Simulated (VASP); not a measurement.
# CuO (Tenorite) under changes of volume

One of the cells (10.667 Å³/atom); the others are scaled copies at fixed shape and fractional positions:

```xyz
4
Lattice="2.0956 -1.9861 0.1581 2.0956 1.9861 0.1581 -0.4113 0.0000 5.0948" Properties=species:S:1:pos:R:3 pbc="T T T"
Cu    0.8421   -0.9931    2.6265
Cu    0.6365    0.9931    5.1739
O     1.7871    0.0074    3.9792
O     1.9928   -0.0074    1.4318
```

```yaml
Program: VASP 6.6.1
Functional: PBEsol
Potentials_or_basis: VASP PAW PBE potentials, release 64 (Cu, O)
Cutoff: 520 eV
k_mesh: 8 × 8 × 4
Occupations: fermi-dirac, width 0.05 eV
Spin: no spin polarisation
```

| volume (Å³/atom) | energy over the lowest point (meV/atom) | pressure (GPa) | largest force (eV/Å) |
| --- | --- | --- | --- |
| 10.240 | 11.41 | 8.1 | 0.005 |
| 10.454 | 3.09 | 4.0 | 0.007 |
| 10.667 | 0.00 | 0.3 | 0.009 |
| 10.880 | ? | ? | ? |
| 11.094 | 7.31 | -6.0 | 0.013 |

Task: What does the run at 10.880 Å³/atom give?

Result: Energy over the lowest point 1.57 meV/atom; pressure -3.1 GPa; largest force 0.011 eV/Å.

Worked out: A Birch-Murnaghan fit of order 2 (a polynomial in V^(-2/3)) to the other rows has its minimum at 10.70 Å³/atom with B0 = V·E''(V) = 173 GPa at fixed shape and positions, which overstates the stiffness. It gives 1.53 meV/atom at 10.880 Å³/atom, against the run's 1.57, and -dE/dV = -2.8 GPa, against -3.1.

Energies are extrapolated to zero smearing.

Caveats: the PAW data sets were made with another functional, which shifts forces and pressure a little; the run has no spin polarisation.

Timing: 5 timed runs behind this (PBEsol equation of state; inputs of 4 atoms) needed 20 to 21 s of wall time each (median 21 s), on 2 MPI ranks of AMD EPYC 9R45 (Zen 5). Launch command: `mpirun -np 2 vasp_std > vasp.out`. The hosts were shared with other jobs.
